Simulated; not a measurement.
**HfS3: from supercell energies to defect levels (S vacancy)**

Computed with DFT PBEsol, scalar-relativistic, plane waves, PAW. Run with 420 eV cutoff, 2×2×2 k-mesh, shifted by half a step, Gaussian smearing of 0.01 eV, collinear spin in charge +1 alone.

Host crystal, relaxed:

```yaml
crystal:
  lattice:
    - [5.03894, 0.00000, 0.01776]
    - [0.00000, 3.56800, 0.00000]
    - [-1.15211, 0.00000, 9.00592]
  atoms:
    - { symbol: Hf, position: [0.28388, 0.75000, 0.65263] }
    - { symbol: Hf, position: [0.71612, 0.25000, 0.34737] }
    - { symbol: S, position: [0.88567, 0.75000, 0.17656] }
    - { symbol: S, position: [0.11433, 0.25000, 0.82344] }
    - { symbol: S, position: [0.23816, 0.25000, 0.44667] }
    - { symbol: S, position: [0.76184, 0.75000, 0.55333] }
    - { symbol: S, position: [0.52946, 0.25000, 0.82375] }
    - { symbol: S, position: [0.47054, 0.75000, 0.17625] }
```

The S vacancy was set at (0.238, 0.250, 0.447) of the host cell, in a supercell of 48 sites (972 Å³), relaxed at fixed cell in each charge q. The host's Kohn–Sham gap is 0.89 eV and its static dielectric constant 10.9 (mean). For each charge: the supercell's free energy over the neutral one with q electrons exchanged at the valence band top, F(q) − F(0) + qE_v; the image-charge term; and the term that aligns the potential far from the defect with the host's.

Spin-orbit coupling is left out, which matters for the bands and energies of heavy elements.

| q | F(q) − F(0) + qE_v (eV) | image charge (eV) | alignment (eV) |
| --- | --- | --- | --- |
| +2 | -1.333 | 0.800 | -0.505 |
| +1 | -0.775 | 0.200 | -0.239 |
| 0 | 0.000 | 0.000 | 0.000 |

Problem. Add the terms and find the levels between neighbouring charges, ε(q/q′) = [A(q′) − A(q)]/(q − q′), with and without the two corrections.

Solution. A(q): -1.038 eV for +2, -0.814 eV for +1, 0.000 eV for 0.
```tsv
level	corrected (eV over E_v)	uncorrected (eV)
(+2/+1)	0.22	0.56
(+1/0)	0.81	0.78
```

As a check, a point charge in a simple cubic cell of this volume has q²αe²/(2εL) = 0.190 q² eV (e² = 14.40 eV Å, α = 2.837, L = 9.91 Å); the shape of the real cell and the anisotropy of ε can change it somewhat. The term grows as q², so it pushes donor levels down and acceptor levels up. The program doubts the alignment for q = +2, +1, so levels beside it are uncertain by about that term.

Problem. Which of these charges is lowest with the Fermi level at the valence band top, at mid-gap and at the conduction band bottom?

Solution. The line A(q) + qE_F that lies lowest gives the charge: +2 at E_F = 0.00 eV, +1 at E_F = 0.44 eV, 0 at E_F = 0.89 eV. Without the alignment that the program doubts, the level (+2/+1) would lie at -0.04 eV, outside the gap, so these runs don't decide whether the defect changes charge there. Charges beyond those computed could lie lower near the band edges.

Problem. The neutral defect forms at 3.73 eV with atoms taken from and returned to the elements. What are the formation energies at those three Fermi levels, and what share of sites would hold the defect at 1200 K with E_F at mid-gap, if the host still stood at that temperature?

Solution. E_f = E_f(0) + A(q) + qE_F = 2.69, 3.36, 3.73 eV. In the dilute limit the share is exp(−E_f/k_BT) = exp(−3.357/0.1034) = 8.0×10⁻¹⁵, leaving out degeneracy and vibrational entropy. This is the S-rich limit; a poorer supply of S lowers E_f, in a binary host by up to its heat of formation per S atom. The small cell and the narrow Kohn–Sham gap leave errors of tenths of an eV or more, which change the share by orders of magnitude.

Cost: 4 runs of about 48 core-minutes in all, on Intel Xeon Platinum 8488C (Sapphire Rapids) (shared hosts).